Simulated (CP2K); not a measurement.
# BaFeO3 in CP2K: the effect of functional

Crystal: BaFeO3.

```
CELL_PARAMETERS angstrom
4.02000 0.00000 0.00000
0.00000 4.02000 0.00000
0.00000 0.00000 4.02000
ATOMIC_POSITIONS crystal
Ba 0.00000 0.00000 0.00000
Fe 0.50000 0.50000 0.50000
O 0.50000 0.00000 0.50000
O 0.00000 0.50000 0.50000
O 0.50000 0.50000 0.00000
```

Alike in all runs:

* Program: CP2K 2026.2
* Task: band structure
* Potentials or basis: POTENTIAL_UZH Ba GTH-PBE-q10, Fe GTH-PBE-q16, O GTH-PBE-q6; DZVP-MOLOPT-PBE-GTH basis
* Density cutoff: 11565 eV
* k mesh: 7 × 7 × 7
* Occupations: fermi-dirac, width 0.05 eV
* Spin: collinear spin, ferromagnetic start
* Starting moments: [0.0, 3.0, 0.0, 0.0, 0.0] μB

Question: One run gave: pressure -8.8 GPa; moment 3.89 μB. Which functional did it use?
A. PBEsol
B. LDA
C. r2SCAN

Answer: A.

```csv
functional,pressure (GPa),moment (μB)
LDA,-12.9,3.88
PBEsol,-8.8,3.89
r2SCAN,-5.1,4.07
```

Caveats: the potentials were made for another functional, which shifts forces and pressure; the basis of atomic orbitals isn't converged, which shifts pressures, moduli and gaps; a cell with one magnetic atom can't hold antiferromagnetic order, which such compounds often take.

Wall-clock times with 5 atoms in the input: PBEsol band structure, 43 s; LDA band structure, 49 s; r2SCAN band structure, 5.4 min. They ran on 4 MPI ranks of Intel Xeon 6975P-C (Granite Rapids). The times give a sense of scale, and aren't a controlled comparison. The hosts were shared, so the times are rough.
